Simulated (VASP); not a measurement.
# MgTe (P6_3mc) in VASP: notebook

The runs below take MgTe through single point, with PBEsol.

Everything below comes from runs of VASP 6.6.1. Logs are shortened: lines on timing, memory, paths and dates and some standing lists are left out, and cuts for length are marked.

### 1 Starting point

The structure is hexagonal, space group P6_3mc (No. 186). Conventional cell: a = 4.540 Å, b = 4.540 Å, c = 7.395 Å, α = 90.00°, β = 90.00°, γ = 120.00°. Mg (site symmetry 3m) is surrounded by 4 Te at 2.74 to 2.79 Å. Te (site symmetry 3m) has 4 Mg at 2.74 to 2.79 Å as nearest neighbours.

### 2 Single point, PBEsol (all atoms moved at random, cell strained at random)

The input, INCAR:

```
SYSTEM = MgTe
  PREC = Accurate
  ENCUT = 520
  EDIFF = 1E-6
  ISMEAR = 0
  SIGMA = 0.02
  LREAL = .False.
  LASPH = .True.
  NELM = 100
  ALGO = Fast
  ISIF = 2
  LWAVE = .False.
  LCHARG = .False.
  GGA = PS
  NBANDS = 16
```

The input, KPOINTS:

```
regular mesh
0
Gamma
  9 9 4
  0 0 0
```

The input, POSCAR:

```
MgTe
1.0
    4.7186965003     -0.0125304056      0.0414502184
   -2.3701998997      3.9792664178     -0.0657437278
    0.0675163500     -0.0846727500      7.7027799000
Mg Te
2 2
Direct
    0.3355226679      0.6632127402     -0.0025706558
    0.6676177228      0.3372883081      0.4967315754
    0.3315855494      0.6701358536      0.3713441515
    0.6652740599      0.3293630982      0.8744949290
```

Potentials or basis: VASP PAW PBE potentials, release 64 (Mg, Te).

Run with:

```
$ cat potpaw_PBE.64/Mg/POTCAR potpaw_PBE.64/Te/POTCAR > POTCAR
$ mpirun -np 1 vasp_std > vasp.out
```

OUTCAR:

```text
SYSTEM = MgTe
   PREC = Accurate
   ENCUT = 520
   EDIFF = 1E-6
   ISMEAR = 0
   LREAL = .False.
   LASPH = .True.
   NELM = 100
   ISIF = 2
   GGA = PS

 ion  position               nearest neighbor table
   1  0.336  0.663  0.997-   4 2.83   4 2.84   4 2.88   3 2.88
   2  0.668  0.337  0.497-   3 2.80   3 2.85   4 2.91   3 2.91
   3  0.332  0.670  0.371-   2 2.80   2 2.85   1 2.88   2 2.91
   4  0.665  0.329  0.874-   1 2.83   1 2.84   1 2.88   2 2.91

  LATTYP: Found a triclinic cell.
 ALAT       =     4.6321410844
 B/A-ratio  =     0.9951948551
 C/A-ratio  =     1.6630627179
 COS(alpha) =     0.0102623266
 COS(beta)  =     0.0281183514
 COS(gamma) =     0.4786020429

  Lattice vectors:

 A1 = (  -2.3701998997,   3.9792664178,  -0.0657437278)
 A2 = (   2.3484966006,   3.9667360122,  -0.0242935094)
 A3 = (  -0.0675163500,   0.0846727500,  -7.7027799000)

Analysis of symmetry for initial positions (statically):
=====================================================================
 Subroutine PRICEL returns:
 Original cell was already a primitive cell.

 Routine SETGRP: Setting up the symmetry group for a
 triclinic supercell.

 Subroutine GETGRP returns: Found  1 space group operations
 (whereof  1 operations were pure point group operations)
 out of a pool of  2 trial point group operations.

The static configuration has the point symmetry C_1 .

Analysis of symmetry for dynamics (positions and initial velocities):
=====================================================================
 Subroutine PRICEL returns:
 Original cell was already a primitive cell.

 Routine SETGRP: Setting up the symmetry group for a
 triclinic supercell.

 Subroutine GETGRP returns: Found  1 space group operations
 (whereof  1 operations were pure point group operations)
 out of a pool of  2 trial point group operations.

The dynamic configuration has the point symmetry C_1 .

 Subroutine INISYM returns: Found  1 space group operations
 (whereof  1 operations are pure point group operations),
 and found     1 'primitive' translations

----------------------------------------------------------------------------------------

                                     Primitive cell

  volume of cell :     144.3769

  direct lattice vectors                    reciprocal lattice vectors
     4.718696500 -0.012530406  0.041450218     0.212262784  0.126423874 -0.000470811
    -2.370199900  3.979266418 -0.065743728     0.000644211  0.251731942  0.002761515
     0.067516350 -0.084672750  7.702779900    -0.001136731  0.001468236  0.129849364

  length of vectors
     4.718895188  4.632141084  7.703541142     0.247060129  0.251747913  0.129862639

  position of ions in fractional coordinates (direct lattice)
     0.335522668  0.663212740  0.997429344
     0.667617723  0.337288308  0.496731575
     0.331585549  0.670135854  0.371344151
     0.665274060  0.329363098  0.874494929

  ion indices of the primitive-cell ions
   primitive index   ion index
                 1           1
                 2           2
                 3           3
                 4           4

----------------------------------------------------------------------------------------

 KPOINTS: regular mesh

Automatic generation of k-mesh.
 Grid dimensions read from file:
 generate k-points for:    9    9    4

 Generating k-lattice:

  Cartesian coordinates                     Fractional coordinates (reciprocal lattice)
     0.023584754  0.014047097 -0.000052312     0.111111111 -0.000000000  0.000000000
     0.000071579  0.027970216  0.000306835     0.000000000  0.111111111  0.000000000
    -0.000284183  0.000367059  0.032462341     0.000000000  0.000000000  0.250000000

  Length of vectors
     0.027451125  0.027971990  0.032465660

  Shift w.r.t. Gamma in fractional coordinates (k-lattice)
     0.000000000  0.000000000  0.000000000

 Subroutine IBZKPT returns following result:
 ===========================================

 Found    163 irreducible k-points:

 Following reciprocal coordinates:
            Coordinates               Weight
  0.000000  0.000000  0.000000      1.000000
  0.111111 -0.000000  0.000000      2.000000
  0.222222 -0.000000  0.000000      2.000000
  0.333333 -0.000000  0.000000      2.000000
  0.444444 -0.000000  0.000000      2.000000
 -0.000000  0.111111  0.000000      2.000000
[... 16 lines left out ...]
 -0.111111  0.222222  0.000000      2.000000
  0.000000  0.333333  0.000000      2.000000
 [... further k-points ...]
   k-points           NKPTS =    163   k-points in BZ     NKDIM =    163   number of bands    NBANDS=     16
   number of dos      NEDOS =    301   number of ions     NIONS =      4
   total plane-waves  NPLWV =  77760
   dimension x,y,z NGX =    36 NGY =   36 NGZ =   60
   dimension x,y,z NGXF=    72 NGYF=   72 NGZF=  120
   ions per type =               2   2
   NGX,Y,Z   is equivalent  to a cutoff of  12.68, 12.92, 12.95 a.u.
   NGXF,Y,Z  is equivalent  to a cutoff of  25.37, 25.84, 25.90 a.u.
 SYSTEM =  MgTe
   PREC   = accura    normal or accurate (medium, high low for compatibility)
   ISTART =      0    job   : 0-new  1-cont  2-samecut
   ICHARG =      2    charge: 1-file 2-atom 10-const
   ISPIN  =      1    spin polarized calculation?
   LNONCOLLINEAR =      F non collinear calculations
   LSORBIT =      F    spin-orbit coupling
   LASPH  =      T    aspherical Exc in radial PAW
   ENCUT  =  520.0 eV  38.22 Ry    6.18 a.u.   8.77  8.61 14.32*2*pi/ulx,y,z
   NELM   =    100;   NELMIN=  2; NELMDL= -5     # of ELM steps
   EDIFF  = 0.1E-05   stopping-criterion for ELM
   LREAL  =      F    real-space projection
   EDIFFG = 0.1E-04   stopping-criterion for IOM
   NSW    =      0    number of steps for IOM
   IBRION =     -1    ionic relax: 0-MD 1-quasi-New 2-CG
   NFREE  =      0    steps in history (QN), initial steepest desc. (CG)
   ISIF   =      2    stress and relaxation
   ISYM   =      2    0-nonsym 1-usesym 2-fastsym
   POTIM  = 0.5000    time-step for ionic-motion
   TEBEG  =    0.0;   TEEND  =   0.0 temperature during run
   PSTRESS=    0.0 pullay stress
   NELECT =      16.0000    total number of electrons
   NUPDOWN=      -1.0000    fix difference up-down
   EMIN   =  10.00;   EMAX   =-10.00  energy-range for DOS
   EFERMI =   0.00;   METHOD = LEGACY
   ISMEAR =     0;   SIGMA  =   0.02  broadening in eV -4-tet -1-fermi 0-gaus
   EFERMI_NEDOS =   21; number of points for ismear=-14 and -15
   IALGO  =     68    algorithm
   IMIX   =      4    mixing-type and parameters
     AMIX     =   0.40;   BMIX     =  1.00
     AMIX_MAG =   1.60;   BMIX_MAG =  1.00
  volume/ion in A,a.u.               =      36.09       243.58
  Fermi-wavevector in a.u.,A,eV,Ry     =   0.786349  1.485985  8.413100  0.618345
  Thomas-Fermi vector in A             =   1.890870
   LORBIT       =      0    0 simple, 1 ext, 2 COOP (PROOUT), +10 PAW based schemes
   GGA     = PS    functional components
   LHFCALC =     F    Hartree Fock is set to
   AEXX    =    0.0000 exact exchange contribution
   IVDW    =     0    specifies the selected vdW correction
   LEPSILON=     F    determine dielectric tensor
   LRPA    =     F    only Hartree local field effects (RPA)
 non-spin polarized calculation
 RMM-DIIS sequential band-by-band and
 Gauss-broadening in eV      SIGMA  =   0.02
  energy-cutoff  :      520.00
  volume of cell :      144.38
 maximum number of plane-waves:      3912
   NGX = 17   NGY = 17   NGZ = 29

 number of electron      16.0000000 magnetization

 Free energy of the ion-electron system (eV)
  ---------------------------------------------------
  ext. energy  EPLUGINS =         0.00000000
  ---------------------------------------------------
  free energy    TOTEN  =       -13.68726863 eV

  energy without entropy =      -13.68726863  energy(sigma->0) =      -13.68726863

 E-fermi :   1.5082     XC(G=0):  -7.7476

 val. band max:        1.4047217454   @ k =   0.0000   0.0000   0.0000
 cond. band min:       3.3866939721   @ k =   0.0000   0.0000   0.0000
 fundamental gap:      1.9819722268
 Fermi energy:         1.5081578167

 k-point     1 :       0.0000    0.0000    0.0000
  band No.  band energies     occupation
      1      -8.6812      2.00000
      2      -8.1926      2.00000
      3      -1.6835      2.00000
      4       0.9033      2.00000
      5       0.9674      2.00000
      6       1.2936      2.00000
[... 8 lines left out ...]
     15       7.5841      0.00000
     16       8.5016      0.00000

 k-point     2 :       0.1111   -0.0000    0.0000
  band No.  band energies     occupation
      1      -8.6352      2.00000
      2      -8.1661      2.00000
      3      -1.6119      2.00000
      4       0.5024      2.00000
      5       0.8128      2.00000
      6       0.8711      2.00000
[... 8 lines left out ...]
     15       7.7291      0.00000
     16       7.8616      0.00000

 k-point     3 :       0.2222   -0.0000    0.0000
  band No.  band energies     occupation
      1      -8.5096      2.00000
      2      -8.1005      2.00000
      3      -1.4222      2.00000
      4      -0.2693      2.00000
      5       0.0247      2.00000
      6       0.6283      2.00000
[... 8 lines left out ...]
     15       7.6996      0.00000
     16       8.2271      0.00000

 k-point     4 :       0.3333   -0.0000    0.0000
  band No.  band energies     occupation
      1      -8.3436      2.00000
      2      -8.0349      2.00000
      3      -1.3107      2.00000
      4      -0.8023      2.00000
      5      -0.5827      2.00000
      6       0.4208      2.00000
[... 8 lines left out ...]
     15       7.9918      0.00000
     16       8.7444      0.00000
[... 324 lines left out ...]
 k-point    22 :      -0.2222    0.2222    0.0000
  band No.  band energies     occupation
      1      -8.5127      2.00000
      2      -8.1023      2.00000
      3      -1.4287      2.00000
      4      -0.2854      2.00000
      5       0.0201      2.00000
      6       0.6505      2.00000
[... 8 lines left out ...]
     15       7.6743      0.00000
     16       8.2826      0.00000

 k-point    23 :      -0.1111    0.2222    0.0000
  band No.  band energies     occupation
      1      -8.5453      2.00000
      2      -8.1171      2.00000
      3      -1.4733      2.00000
      4       0.0158      2.00000
      5       0.1569      2.00000
      6       0.6926      2.00000
[... 8 lines left out ...]
     15       7.5578      0.00000
     16       7.9094      0.00000

 k-point    24 :       0.0000    0.3333    0.0000
  band No.  band energies     occupation
      1      -8.3206      2.00000
      2      -8.0223      2.00000
      3      -1.2624      2.00000
      4      -0.8095      2.00000
      5      -0.5613      2.00000
      6       0.3130      2.00000
[... 8 lines left out ...]
     15       8.0668      0.00000
     16       8.9138      0.00000

 [... further k-points ...]

------------------------ aborting loop because EDIFF is reached ----------------------------------------

  FORCE on cell =-STRESS in cart. coord.  units (eV):
  Direction    XX          YY          ZZ          XY          YZ          ZX
  --------------------------------------------------------------------------------------
  -------------------------------------------------------------------------------------
  Total       -2.4088521     -1.3295391     -2.5895227      0.0918598      0.2745732     -0.2741741
  in kB      -26.7314768    -14.7541407    -28.7364112      1.0193850      3.0469893     -3.0425603
  external PRESSURE =     -23.4073429 kB  Pullay stress =       0.0000000 kB

 VOLUME and BASIS-vectors are now :
 -----------------------------------------------------------------------------
  energy-cutoff  :      520.00
  volume of cell :      144.38
      direct lattice vectors                 reciprocal lattice vectors
     4.718696500 -0.012530406  0.041450218     0.212262784  0.126423874 -0.000470811
    -2.370199900  3.979266418 -0.065743728     0.000644211  0.251731942  0.002761515
     0.067516350 -0.084672750  7.702779900    -0.001136731  0.001468236  0.129849364

 POSITION                                       TOTAL-FORCE (eV/Angst)
 -----------------------------------------------------------------------------------
      0.07863      2.55044      7.65328        -0.080810     -0.033786      0.030288
      2.38438      1.29173      3.83171        -0.077611      0.126423      0.078747
      0.00137      2.63105      2.83007         0.092083     -0.163674      0.007978
      2.41761      1.22824      6.74196         0.066338      0.071037     -0.117013
 -----------------------------------------------------------------------------------
    total drift:                               -0.000159      0.000019     -0.000133

  FREE ENERGIE OF THE ION-ELECTRON SYSTEM (eV)
  ---------------------------------------------------
  free  energy   TOTEN  =       -13.6872686343 eV

  energy  without entropy=      -13.6872686343  energy(sigma->0) =      -13.68726863
```

Wall time 2.6 min (1 thread of Intel Xeon 6975P-C (Granite Rapids), shared host); peak memory 0.53 GiB.

Results:

```yaml
Free_energy: -13.6873 eV
Pressure: -2.3 GPa
Largest_force: 0.188 eV/Å
Band_gap_on_the_k_mesh: 1.98 eV, direct
```

Forces in eV/Å, atoms in the order of the input:
```
Mg  -0.081 -0.034  0.030
Mg  -0.078  0.126  0.079
Te   0.092 -0.164  0.008
Te   0.066  0.071 -0.117
```

Caveat: the PAW data sets were made with another functional, which shifts forces and pressure a little; spin-orbit coupling is left out, which moves the levels of the heavy elements.

(Continued in part 2 of 2.)
